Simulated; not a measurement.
# Hg3S2Cl2: a short molecular-dynamics run

What does Hg3S2Cl2 do over 30 steps of 1 fs under a Nosé-Hoover thermostat at 300 K? The cell is a database structure of 14 atoms, taken as it stands, without a relaxation.

All numbers below are computed with an electronic-structure code (DFT LDA, plane waves, PAW, scalar-relativistic, no spin polarisation).

### Step 1. The system as given

The cell holds 14 atoms (Cl4Hg6S4): a = 7.701 Å, b = 7.701 Å, c = 7.701 Å, α = 109.47°, β = 109.47°, γ = 109.47°.

Coordinates:

```cif
data_structure
_symmetry_space_group_name_H-M 'P 1'
_symmetry_Int_Tables_number 1
_cell_length_a 7.7011
_cell_length_b 7.7011
_cell_length_c 7.7011
_cell_angle_alpha 109.471
_cell_angle_beta 109.471
_cell_angle_gamma 109.471
_cell_volume 351.58
loop_
_atom_site_label
_atom_site_type_symbol
_atom_site_fract_x
_atom_site_fract_y
_atom_site_fract_z
_atom_site_occupancy
Cl1 Cl 0.04400 0.04400 0.04400 1
Cl2 Cl 0.50000 0.00000 0.45600 1
Cl3 Cl 0.45600 0.50000 0.00000 1
Cl4 Cl 0.00000 0.45600 0.50000 1
S1 S 0.53600 0.53600 0.53600 1
S2 S 0.50000 0.00000 0.96400 1
S3 S 0.96400 0.50000 0.00000 1
S4 S 0.00000 0.96400 0.50000 1
Hg1 Hg 0.25000 0.54800 0.29800 1
Hg2 Hg 0.75000 0.95200 0.20200 1
Hg3 Hg 0.29800 0.25000 0.54800 1
Hg4 Hg 0.20200 0.75000 0.95200 1
Hg5 Hg 0.54800 0.29800 0.25000 1
Hg6 Hg 0.95200 0.20200 0.75000 1
```

### Step 2. Molecular dynamics

input.yaml reads:

```yaml
crystal:
  lattice:
    - [-4.446211, 4.446211, 4.446211]
    - [4.446211, -4.446211, 4.446211]
    - [4.446211, 4.446211, -4.446211]
  atoms:
    - { symbol: Cl, position: [0.044, 0.044, 0.044] }
    - { symbol: Cl, position: [0.5, 0.0, 0.456] }
    - { symbol: Cl, position: [0.456, 0.5, 0.0] }
    - { symbol: Cl, position: [0.0, 0.456, 0.5] }
    - { symbol: S, position: [0.536, 0.536, 0.536] }
    - { symbol: S, position: [0.5, 0.0, 0.964] }
    - { symbol: S, position: [0.964, 0.5, 0.0] }
    - { symbol: S, position: [0.0, 0.964, 0.5] }
    - { symbol: Hg, position: [0.25, 0.548, 0.298] }
    - { symbol: Hg, position: [0.75, 0.952, 0.202] }
    - { symbol: Hg, position: [0.298, 0.25, 0.548] }
    - { symbol: Hg, position: [0.202, 0.75, 0.952] }
    - { symbol: Hg, position: [0.548, 0.298, 0.25] }
    - { symbol: Hg, position: [0.952, 0.202, 0.75] }
kpoints:
  mp_grid: { grid: [3, 3, 3] }
magnetization:
  spin_polarized: false
scf:
  occupations: { method: fermi_dirac, width: 0.1 }
hamiltonian:
  pseudopotentials: { kind: paw }
  xc: lda
basis:
  ecutwfc: 420
md:
  timestep: 1.0
  n_steps: 30
  ensemble: nvt_nose_hoover
  temperature: 300.0
  initial_velocities: maxwell_boltzmann
  seed: 924899
```

Command:

```console
dft run input.yaml --threads 2 --pin off --max-ram 2560MiB --backend cpu --events-out ev --progress --plain --runs-dir out
```

Q: Predict the outcome of this session. Wanted: temperature, first and last step; temperature, second half; potential energy, second half; largest change of the conserved energy; mean square displacement, second half.

**Answer**, as computed:

| quantity | value |
| --- | --- |
| length | 30 steps of 1 fs |
| temperature, first and last step | 300 and 160 K |
| temperature, second half | mean 190 K, from 160 to 232 K |
| potential energy, second half | +13 meV/atom from the start |
| largest change of the conserved energy | 0.01 meV/atom |
| mean square displacement, second half | S 0.008, Cl 0.006, Hg 0.002 Å² |

**Reading.** Against a set 300 K the second half averages 190 K, going from 232 to 160 K over that half; 13 meV/atom has gone into potential energy, and a thermostat that acts over some 100 fs has not made it up in 30 fs. The conserved energy strays from its start by at most 0.01 meV/atom, under 0.1 % of the mean kinetic energy, so a step of 1 fs is short enough over this time. The farthest move is 0.14 Å, against a mean nearest distance of 2.4 Å at the start: no atom has changed site so far. 30 fs on 14 atoms is far too short and small for converged averages.

Cost: the run behind this (14 atoms in its input) took 12 min of wall time on 2 threads of Arm Neoverse N1, with a peak memory of 1.2 GiB. The host was shared with other jobs. The program was a development build.
